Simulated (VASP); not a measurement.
AgI:

```xyz
2
Lattice="0.0000 3.2365 3.2365 3.2365 0.0000 3.2365 3.2365 3.2365 0.0000" Properties=species:S:1:pos:R:3 pbc="T T T"
I     4.8548    4.8548    4.8548
Ag    0.0000    0.0000    0.0000
```

Measurements of this composition are mostly on another form, of space group No. 229.

Base run:

```yaml
Program: VASP 6.6.1
Functional: LDA
Potentials_or_basis: VASP PAW LDA potentials, release 64 (I, Ag)
Cutoff: 520 eV
k_mesh: 6 × 6 × 6
Occupations: gaussian, width 0.02 eV
Spin: spin-orbit coupling, no magnetisation
```

Its results: pressure -2.0 GPa.

The run is repeated on the same cell with these changes: functional from LDA to PBE; potentials or basis from VASP PAW LDA potentials, release 64 (I, Ag) to VASP PAW PBE potentials, release 64 (I, Ag). What comes out?

Pressure 2.2 GPa.

Cost: of two timed runs behind this (inputs of 2 atoms), the shorter took 3.7 min of wall time and the longer 4.8 min, on 2 MPI ranks of AMD EPYC 7R13 (Zen 3). The hosts were shared with other jobs, which can slow a run.
